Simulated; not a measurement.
## Which element?

Cell vectors (Å):

```
2.9358 0.0000 0.0000
0.0000 2.9358 0.0000
0.0000 0.0000 2.9358
```

```csv
atom,a,b,c
Si,0.5000,0.5000,0.5000
X,0.0000,0.0000,0.0000
```

Computed with r²SCAN, PAW on the program's default frozen-core files (fitted under PBE), scalar-relativistic. k mesh 14×14×14, strains of ±0.005, Fermi-Dirac smearing of 0.080 eV.

Elastic constants of a crystal by Kohn-Sham DFT: slopes of the stress over finite engineering strains of the given cell, Voigt indices, Cartesian axes as in the cell vectors.

```tsv
index	elastic (GPa)
11	619.2
12	165.4
44	105.7
```

Question: All X atoms are one element. Which one was computed?

Answer: Os; the crystal is SiOs (Pm-3m, a database entry that needn't be its stable phase).

Known limits: frozen-core PAW files fitted under PBE, their cores solved anew for the functional of the run; responses of metals move with mesh and smearing; the softest shear constant rests on one k mesh, and a soft shear can herald a distortion on cooling; no spin-orbit coupling on heavy atoms.

Time and hardware: the r2SCAN elastic-constant run behind this (2 atoms in its input) needed 64 s on one thread of Arm Neoverse V2, with a peak memory of 0.53 GiB. The host was shared, so the time is rough. The program was a development build.
